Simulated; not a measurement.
# TaRu: pulling the crystal apart

The task, for TaRu: open the crystal across a (0 0 1) plane.

Method: DFT r2SCAN, scalar-relativistic, plane waves, PAW.

3 further runs of the same task are left out: 3 set aside as unsound or not needed.

## (1) The structure to begin with

Symmetry: P4/mmm, No. 123, tetragonal system. The conventional cell has a = 3.043 Å, b = 3.043 Å, c = 3.394 Å, α = 90.00°, β = 90.00°, γ = 90.00°. Ta (site symmetry 4/mmm) is surrounded by 8 Ru at 2.74 Å and 4 Ta at 3.04 Å. Ru (site symmetry 4/mmm) has 8 Ta at 2.74 Å and 4 Ru at 3.04 Å in its first shell of neighbours.

Coordinates:

```cif
data_structure
_symmetry_space_group_name_H-M 'P 1'
_symmetry_Int_Tables_number 1
_cell_length_a 3.0434
_cell_length_b 3.0434
_cell_length_c 10.1808
_cell_angle_alpha 90.000
_cell_angle_beta 90.000
_cell_angle_gamma 90.000
_cell_volume 94.30
loop_
_atom_site_label
_atom_site_type_symbol
_atom_site_fract_x
_atom_site_fract_y
_atom_site_fract_z
_atom_site_occupancy
Ta1 Ta 0.50000 0.50000 0.16667 1
Ta2 Ta 0.50000 0.50000 0.50000 1
Ta3 Ta 0.50000 0.50000 0.83333 1
Ru1 Ru 0.00000 0.00000 0.00000 1
Ru2 Ru 0.00000 0.00000 0.33333 1
Ru3 Ru 0.00000 0.00000 0.66667 1
```

It is built from the cell relaxed beforehand with the same method (15.72 Å³/atom).

## (2) Zero of the scan

Contents of input.yaml:

```yaml
crystal:
  lattice:
    - [-3.0433954979, 0.0, 0.0]
    - [0.0, -3.0433954979, 0.0]
    - [0.0, 0.0, 10.1808085063]
  atoms:
    - { symbol: Ta, position: [0.5, 0.5, 0.1666666667] }
    - { symbol: Ta, position: [0.5, 0.5, 0.5] }
    - { symbol: Ta, position: [0.5, 0.5, 0.8333333333] }
    - { symbol: Ru, position: [1.0, 1.0, 0.0] }
    - { symbol: Ru, position: [1.0, 1.0, 0.3333333333] }
    - { symbol: Ru, position: [1.0, 1.0, 0.6666666667] }
basis:
  ecutwfc: 500
kpoints:
  mp_grid: { grid: [19, 19, 6] }
hamiltonian:
  xc: r2scan
scf:
  occupations: { method: gaussian, width: 0.15 }
output:
  forces: true
  stress: true
  eigenvalues: true
  write_density: true
  write_potential: true
  elf: true
  volumetric_format: npy
```

Run with:

```
dft run input.yaml --threads 2 --pin off --max-ram 5120MiB --backend cpu --events-out ev --progress --plain --runs-dir out
```

The log of the run (excerpt; [...] marks lines left out):

```text
Warning: RAYON_NUM_THREADS=2 ignored (pool sized by the plan → 2); use --threads N
[...]
Pseudopotentials: kind: paw
Pseudopotential: Ta, paw, valence charge 13, recommended cutoff 500 eV (meta_gga), Ta.paw
Pseudopotential: Ru, paw, valence charge 16, recommended cutoff 500 eV (meta_gga), Ru.paw
Functional definition: r2SCAN
[...]
Crystal: 6 atoms, lattice volume = 94.297 Å³
Basis set: ecut = 500 eV, 2413 PW (Γ), exchange–correlation on 96×96×300 points (64 copies of the dense FFT grid, shifted against one another)
Bands: 53, of which v1, the nominal top of the filled ones, is band 44 counted from 1 (43 counted from 0)
Symmetry: 48 space group operations
Space group: P4/mmm (ITA 123), of the structure as read, at distance tolerance 4.6e-5 Å
k-points: 220 of 2166
[...]
SCF iter   1: F=—  HF=-47507.156184 eV  |F-HF|=—  |Δ(HF+E_count)|=         —  Δρ=8.34e-3  dr2=3.00e-2  dr2_τ=9.70e-2  ethr=1.77e-3  ⟨swp⟩=4.8  Hψ=37536  notcnv=0
[...]
SCF iter   9: F=-47507.218476 eV  HF=-47507.218476 eV  |F-HF|=1.72e-8  |Δ(HF+E_count)|=   1.36e-8  Δρ=3.90e-6  dr2=2.32e-8  dr2_τ=9.84e-10  ethr=1.15e-10  ⟨swp⟩=12.1  Hψ=71131  notcnv=0
[...]
SCF converged after 9 iterations
Free energy (F): -47507.218476 eV
[...]
E sigma→0 (E₀):  -47507.186725 eV
Entropy (-TS):   -0.063503 eV (-10.584 meV/atom)
Fermi energy:    21.509579 eV
[...]
--- Forces (eV/Å), atoms counted from 1 ---
  atom   1  Ta    -0.00000000     0.00000000     0.00000000
  atom   2  Ta    -0.00000000    -0.00000000     0.00000000
  atom   3  Ta    -0.00000000     0.00000000    -0.00000000
  atom   4  Ru    -0.00000000    -0.00000000     0.00000000
  atom   5  Ru    -0.00000000    -0.00000000     0.00000000
  atom   6  Ru    -0.00000000    -0.00000000     0.00000000
[...]
--- Stress (GPa, compression-positive) ---
        0.130454      -0.000000       0.000000
        0.000000       0.130454      -0.000000
        0.000000      -0.000000      -0.024101
  P = ⅓ Tr σ = 0.0789 GPa (0.789 kbar)
--- Band table (eV; the first three rows and the last of 220) ---
[...]
```

Wall time 68 s (2 threads of Intel Xeon Platinum 8375C at 2.90GHz (Ice Lake), shared host); peak memory 1.2 GiB.

Density in a lattice plane of the grid's cell (edges 3.04 and 10.18 Å, at 0.000 of the third edge), which holds Ru.

Ten even steps from ' ' (0.23 e/Å³) to '@' (10.05 e/Å³):
```
++==          ==
                
                
                
..              
%%**..      ..**
@@##..      ..##
--::          ::
                
                
                
--::          ::
@@##..      ..##
%%**..      ..**
..              
                
                
                
++==          ==
@@##..      ..##
```
Columns run along the first of these edges and rows up along the second, over one cell in 8 and 20 even steps from the bottom left corner. Atoms in the plane (fractional): Ru at (0.00, 0.00), Ru at (0.00, 0.33), Ru at (0.00, 0.67).

ELF in the same plane.

Ten even steps from ' ' (0.14) to '@' (0.67):
```
%%@@--::**::--@@
....--++**++--..
--==++==--==++==
::--++++==++++--
==--::++**++::--
##@@==..++..==@@
--@@++  ++  ++@@
##**::--**--::**
..::==++++++==::
====++==--==++==
..::==++++++==::
##**::--**--::**
--@@++  ++  ++@@
##@@==..++..==@@
==--::++**++::--
::--++++==++++--
--==++==--==++==
....--++**++--..
%%@@--::**::--@@
  %%++  ==  ++%%
```
Columns run along the first of these edges and rows up along the second, over one cell in 8 and 20 even steps from the bottom left corner. Atoms in the plane (fractional): Ru at (0.00, 0.00), Ru at (0.00, 0.33), Ru at (0.00, 0.67).

Both are smooth fields of the valence electrons: close to the nuclei they are not physical.

Maxima of ELF outside the ion cores: 0.51 between the atoms, 1.7 Å from Ru.

The cell is repeated 3 times, 6 atoms in all. The reference gives a free energy of -47507.2185 eV, pressure 0.08 GPa, largest force 0.000 eV/Å and gap on the mesh none (metal).

## (3) The scan: pulling the crystal apart

The cut lies on the cell's a–b face, a (0 0 1) plane of area 9.26 Å², between layers 1.70 Å apart (Ru below, Ta above); the cell is 10.2 Å thick. Vector c is lengthened by d along the normal with the atoms' Cartesian places fixed: one unrelaxed cut per cell.

## (4) At d = 1.00 Å

Contents of input.yaml:

```yaml
crystal:
  lattice:
    - [-3.0433954979, 0.0, 0.0]
    - [0.0, -3.0433954979, 0.0]
    - [0.0, 0.0, 11.1808085063]
  atoms:
    - { symbol: Ta, position: [0.5, 0.5, 0.0758649098] }
    - { symbol: Ta, position: [0.5, 0.5, 0.379385253] }
    - { symbol: Ta, position: [0.5, 0.5, 0.6829055963] }
    - { symbol: Ru, position: [1.0, 1.0, 0.8346657679] }
    - { symbol: Ru, position: [1.0, 1.0, 0.2276250814] }
    - { symbol: Ru, position: [1.0, 1.0, 0.5311454246] }
basis:
  ecutwfc: 500
kpoints:
  mp_grid: { grid: [19, 19, 6] }
hamiltonian:
  xc: r2scan
scf:
  occupations: { method: gaussian, width: 0.15 }
output:
  forces: true
  stress: true
  eigenvalues: true
```

Run with:

```
dft run input.yaml --threads 2 --pin off --max-ram 5120MiB --backend cpu --events-out ev --progress --plain --runs-dir out
```

The log of the run (excerpt; [...] marks lines left out):

```text
Warning: RAYON_NUM_THREADS=2 ignored (pool sized by the plan → 2); use --threads N
[...]
[... 4 set-up lines as earlier in the session ...]
[...]
Crystal: 6 atoms, lattice volume = 103.560 Å³
Basis set: ecut = 500 eV, 2657 PW (Γ), exchange–correlation on 96×96×360 points (64 copies of the dense FFT grid, shifted against one another)
Bands: 53, of which v1, the nominal top of the filled ones, is band 44 counted from 1 (43 counted from 0)
Symmetry: 8 space group operations
Space group: P4mm (ITA 99), of the structure as read, at distance tolerance 4.7e-5 Å
k-points: 220 of 2166 (time reversal used)
[...]
SCF iter   1: F=—  HF=-47505.666685 eV  |F-HF|=—  |Δ(HF+E_count)|=         —  Δρ=2.15e-2  dr2=4.25e0  dr2_τ=1.22e-1  ethr=1.77e-3  ⟨swp⟩=4.6  Hψ=38026  notcnv=0
[...]
SCF iter  12: F=-47505.597046 eV  HF=-47505.597046 eV  |F-HF|=1.15e-9  |Δ(HF+E_count)|=   2.74e-9  Δρ=2.46e-6  dr2=8.66e-9  dr2_τ=6.81e-10  ethr=1.15e-10  ⟨swp⟩=9.6  Hψ=40939  notcnv=0
[...]
SCF converged after 12 iterations
Free energy (F): -47505.597046 eV
[...]
E sigma→0 (E₀):  -47505.568109 eV
Entropy (-TS):   -0.057874 eV (-9.646 meV/atom)
Fermi energy:    19.017760 eV
[...]
--- Forces (eV/Å), atoms counted from 1 ---
  atom   1  Ta     0.00000000     0.00000000    -2.14232491
  atom   2  Ta     0.00000000     0.00000000    -0.05803225
  atom   3  Ta    -0.00000000     0.00000000     2.29385437
  atom   4  Ru    -0.00000000     0.00000000    -0.37944756
  atom   5  Ru    -0.00000000     0.00000000     0.42662022
  atom   6  Ru     0.00000000     0.00000000    -0.14067780
[...]
--- Stress (GPa, compression-positive) ---
       -7.753873       0.000000       0.000000
        0.000000      -7.753873       0.000000
        0.000000       0.000000     -18.267391
  P = ⅓ Tr σ = -11.2584 GPa (-112.584 kbar)
--- Band table (eV; the first three rows and the last of 220) ---
[...]
```

It took 94 s on 2 threads of Intel Xeon Platinum 8375C at 2.90GHz (Ice Lake), shared host; peak memory 1.3 GiB.

## (5) d = 3.00 Å

Contents of input.yaml:

```yaml
crystal:
  lattice:
    - [-3.0433954979, 0.0, 0.0]
    - [0.0, -3.0433954979, 0.0]
    - [0.0, 0.0, 13.1808085063]
  atoms:
    - { symbol: Ta, position: [0.5, 0.5, 0.06435349] }
    - { symbol: Ta, position: [0.5, 0.5, 0.3218189432] }
    - { symbol: Ta, position: [0.5, 0.5, 0.5792843964] }
    - { symbol: Ru, position: [1.0, 1.0, 0.708017123] }
    - { symbol: Ru, position: [1.0, 1.0, 0.1930862166] }
    - { symbol: Ru, position: [1.0, 1.0, 0.4505516698] }
basis:
  ecutwfc: 500
kpoints:
  mp_grid: { grid: [19, 19, 6] }
hamiltonian:
  xc: r2scan
scf:
  occupations: { method: gaussian, width: 0.15 }
output:
  forces: true
  stress: true
  eigenvalues: true
  write_density: true
  write_potential: true
  elf: true
  volumetric_format: npy
```

Run with:

```
dft run input.yaml --threads 2 --pin off --max-ram 5120MiB --backend cpu --events-out ev --progress --plain --runs-dir out
```

The log of the run (excerpt; [...] marks lines left out):

```text
Warning: RAYON_NUM_THREADS=2 ignored (pool sized by the plan → 2); use --threads N
[...]
[... 4 set-up lines as earlier in the session ...]
[...]
Crystal: 6 atoms, lattice volume = 122.084 Å³
Basis set: ecut = 500 eV, 3129 PW (Γ), exchange–correlation on 96×96×400 points (64 copies of the dense FFT grid, shifted against one another)
Bands: 53, of which v1, the nominal top of the filled ones, is band 44 counted from 1 (43 counted from 0)
[... 1 set-up line as earlier in the session ...]
Space group: P4mm (ITA 99), of the structure as read, at distance tolerance 5.0e-5 Å
k-points: 220 of 2166 (time reversal used)
[...]
SCF iter   1: F=—  HF=-47503.553091 eV  |F-HF|=—  |Δ(HF+E_count)|=         —  Δρ=2.37e-2  dr2=9.44e0  dr2_τ=1.57e-1  ethr=1.77e-3  ⟨swp⟩=5.0  Hψ=39231  notcnv=0
[...]
SCF iter   9: F=-47503.409008 eV  HF=-47503.409008 eV  |F-HF|=5.59e-8  |Δ(HF+E_count)|=   1.11e-7  Δρ=7.11e-6  dr2=9.49e-8  dr2_τ=4.67e-9  ethr=1.15e-10  ⟨swp⟩=16.6  Hψ=101973  notcnv=0
[...]
SCF converged after 9 iterations
Free energy (F): -47503.409008 eV
[...]
E sigma→0 (E₀):  -47503.364470 eV
Entropy (-TS):   -0.089075 eV (-14.846 meV/atom)
Fermi energy:    15.585394 eV
[...]
--- Forces (eV/Å), atoms counted from 1 ---
  atom   1  Ta     0.00000000     0.00000000    -0.07116210
  atom   2  Ta     0.00000000     0.00000000    -0.02041063
  atom   3  Ta     0.00000000     0.00000000     2.60672678
  atom   4  Ru    -0.00000000     0.00000000    -2.25876362
  atom   5  Ru    -0.00000000     0.00000000     0.05038810
  atom   6  Ru     0.00000000     0.00000000    -0.30712942
[...]
--- Stress (GPa, compression-positive) ---
       -8.548834       0.000000       0.000000
        0.000000      -8.548834       0.000000
        0.000000       0.000000      -9.750091
  P = ⅓ Tr σ = -8.9493 GPa (-89.493 kbar)
--- Band table (eV; the first three rows and the last of 220) ---
[...]
```

Run time: 2.3 min. Hardware: 2 threads of Intel Xeon Platinum 8375C at 2.90GHz (Ice Lake), shared host; peak memory 1.5 GiB.

Density in a lattice plane of the grid's cell (edges 3.04 and 13.18 Å, at 0.000 of the third edge), which holds Ru.

Ten even steps from ' ' (0.02 e/Å³) to '@' (10.01 e/Å³):
```
            
            
            
            
++::      ::
@@++      ++
::..      ..
            
            
--..      ..
@@++      ++
--..      ..
            
            
::..      ..
@@++      ++
==::      ::
            
            
            
```
Columns run along the first of these edges and rows up along the second, over one cell in 6 and 20 even steps from the bottom left corner. Atoms in the plane (fractional): Ru at (0.00, 0.71), Ru at (0.00, 0.19), Ru at (0.00, 0.45).

ELF in the same plane.

Values, 12 rows by 6 columns:
```
0.35 0.33 0.31 0.30 0.31 0.33
0.07 0.08 0.08 0.08 0.08 0.08
0.62 0.58 0.21 0.28 0.21 0.58
0.63 0.55 0.27 0.40 0.27 0.55
0.33 0.40 0.37 0.28 0.37 0.40
0.58 0.46 0.29 0.50 0.29 0.46
0.59 0.59 0.23 0.45 0.23 0.59
0.34 0.41 0.40 0.33 0.40 0.41
0.45 0.38 0.33 0.49 0.33 0.38
0.54 0.64 0.20 0.40 0.20 0.64
0.39 0.44 0.44 0.43 0.44 0.44
0.47 0.43 0.46 0.52 0.46 0.43
```
Columns run along the first of these edges and rows up along the second, over one cell in 6 and 12 even steps from the bottom left corner. Atoms in the plane (fractional): Ru at (0.00, 0.71), Ru at (0.00, 0.19), Ru at (0.00, 0.45).

Both are smooth fields of the valence electrons: close to the nuclei they are not physical.

Maxima of ELF outside the ion cores: 0.52 between the atoms, 1.8 Å from Ta.

## (6) Point d = 0.50 Å

Contents of input.yaml:

```yaml
crystal:
  lattice:
    - [-3.0433954979, 0.0, 0.0]
    - [0.0, -3.0433954979, 0.0]
    - [0.0, 0.0, 10.6808085063]
  atoms:
    - { symbol: Ta, position: [0.5, 0.5, 0.0794163689] }
    - { symbol: Ta, position: [0.5, 0.5, 0.3971453904] }
    - { symbol: Ta, position: [0.5, 0.5, 0.7148744119] }
    - { symbol: Ru, position: [1.0, 1.0, 0.8737389226] }
    - { symbol: Ru, position: [1.0, 1.0, 0.2382808797] }
    - { symbol: Ru, position: [1.0, 1.0, 0.5560099012] }
basis:
  ecutwfc: 500
kpoints:
  mp_grid: { grid: [19, 19, 6] }
hamiltonian:
  xc: r2scan
scf:
  occupations: { method: gaussian, width: 0.15 }
output:
  forces: true
  stress: true
  eigenvalues: true
```

Run with:

```
dft run input.yaml --threads 2 --pin off --max-ram 5120MiB --backend cpu --events-out ev --progress --plain --runs-dir out
```

The log of the run (excerpt; [...] marks lines left out):

```text
Warning: RAYON_NUM_THREADS=2 ignored (pool sized by the plan → 2); use --threads N
[...]
[... 4 set-up lines as earlier in the session ...]
[...]
Crystal: 6 atoms, lattice volume = 98.928 Å³
Basis set: ecut = 500 eV, 2535 PW (Γ), exchange–correlation on 96×96×320 points (64 copies of the dense FFT grid, shifted against one another)
Bands: 53, of which v1, the nominal top of the filled ones, is band 44 counted from 1 (43 counted from 0)
[... 1 set-up line as earlier in the session ...]
Space group: P4mm (ITA 99), of the structure as read, at distance tolerance 4.6e-5 Å
k-points: 220 of 2166 (time reversal used)
[...]
SCF iter   1: F=—  HF=-47506.690621 eV  |F-HF|=—  |Δ(HF+E_count)|=         —  Δρ=1.79e-2  dr2=2.62e0  dr2_τ=1.11e-1  ethr=1.77e-3  ⟨swp⟩=4.7  Hψ=37493  notcnv=0
[...]
SCF iter  11: F=-47506.660997 eV  HF=-47506.660997 eV  |F-HF|=2.58e-8  |Δ(HF+E_count)|=   1.53e-8  Δρ=3.98e-6  dr2=3.83e-8  dr2_τ=2.93e-9  ethr=1.15e-10  ⟨swp⟩=8.2  Hψ=55374  notcnv=0
[...]
SCF converged after 11 iterations
Free energy (F): -47506.660997 eV
[...]
E sigma→0 (E₀):  -47506.632530 eV
Entropy (-TS):   -0.056935 eV (-9.489 meV/atom)
Fermi energy:    20.142239 eV
[...]
--- Forces (eV/Å), atoms counted from 1 ---
  atom   1  Ta     0.00000000     0.00000000    -1.99674218
  atom   2  Ta     0.00000000     0.00000000    -0.10000858
  atom   3  Ta    -0.00000000     0.00000000     1.66780996
  atom   4  Ru     0.00000000     0.00000000     0.01145299
  atom   5  Ru    -0.00000000     0.00000000     0.43256252
  atom   6  Ru     0.00000000     0.00000000    -0.01506162
[...]
--- Stress (GPa, compression-positive) ---
       -6.031238       0.000000       0.000000
        0.000000      -6.031238       0.000000
        0.000000       0.000000     -13.588308
  P = ⅓ Tr σ = -8.5503 GPa (-85.503 kbar)
--- Band table (eV; the first three rows and the last of 220) ---
[...]
```

It took 91 s on 2 threads of Intel Xeon Platinum 8375C at 2.90GHz (Ice Lake), shared host; peak memory 1.3 GiB.

## (7) At d = 2.00 Å

Contents of input.yaml:

```yaml
crystal:
  lattice:
    - [-3.0433954979, 0.0, 0.0]
    - [0.0, -3.0433954979, 0.0]
    - [0.0, 0.0, 12.1808085063]
  atoms:
    - { symbol: Ta, position: [0.5, 0.5, 0.0696366771] }
    - { symbol: Ta, position: [0.5, 0.5, 0.348239106] }
    - { symbol: Ta, position: [0.5, 0.5, 0.6268415348] }
    - { symbol: Ru, position: [1.0, 1.0, 0.7661427493] }
    - { symbol: Ru, position: [1.0, 1.0, 0.2089378915] }
    - { symbol: Ru, position: [1.0, 1.0, 0.4875403204] }
basis:
  ecutwfc: 500
kpoints:
  mp_grid: { grid: [19, 19, 6] }
hamiltonian:
  xc: r2scan
scf:
  occupations: { method: gaussian, width: 0.15 }
output:
  forces: true
  stress: true
  eigenvalues: true
```

Run with:

```
dft run input.yaml --threads 2 --pin off --max-ram 5120MiB --backend cpu --events-out ev --progress --plain --runs-dir out
```

The log of the run (excerpt; [...] marks lines left out):

```text
[...]
SCF converged after 14 iterations
Free energy (F): -47504.022162 eV
[...]
E sigma→0 (E₀):  -47503.984992 eV
Entropy (-TS):   -0.074341 eV (-12.390 meV/atom)
Fermi energy:    17.192947 eV
[...]
--- Forces (eV/Å), atoms counted from 1 ---
  atom   1  Ta     0.00000000     0.00000000    -0.77357209
  atom   2  Ta    -0.00000000     0.00000000    -0.01480945
  atom   3  Ta     0.00000000     0.00000000     2.51746312
  atom   4  Ru     0.00000000     0.00000000    -1.69976041
  atom   5  Ru    -0.00000000     0.00000000     0.15842444
  atom   6  Ru     0.00000000     0.00000000    -0.18778917
[...]
--- Stress (GPa, compression-positive) ---
       -8.552036       0.000000       0.000000
        0.000000      -8.552036       0.000000
        0.000000       0.000000     -14.359167
  P = ⅓ Tr σ = -10.4877 GPa (-104.877 kbar)
--- Band table (eV; the first three rows and the last of 220) ---
[...]
```

It took 1.9 min on 2 threads of Intel Xeon Platinum 8375C at 2.90GHz (Ice Lake), shared host; peak memory 1.4 GiB.

## (8) All points together

All points in order; energies are free energies above the reference cell:

| d (Å) | energy (J/m²) | traction (GPa) |
| --- | --- | --- |
| 0.00 | 0.00 | 0.0 |
| 0.50 | 0.96 | 32.6 |
| 1.00 | 2.80 | 37.1 |
| 2.00 | 5.53 | 17.1 |
| 3.00 | 6.59 | 5.8 |

## (9) Results

| quantity | value |
| --- | --- |
| energy at d = 3.00 Å | 6.59 J/m² |
| largest traction sampled | 37.1 GPa at d = 1.00 Å |

What this shows: At the widest gap sampled, 3.00 Å, the traction is still 5.8 GPa, so 6.59 J/m² is not yet the full work of separation. The traction peaks at 37.1 GPa near 1.00 Å, an estimate of the ideal strength of rigid blocks on this coarse sampling. The runs treat Ta without spin-orbit coupling.
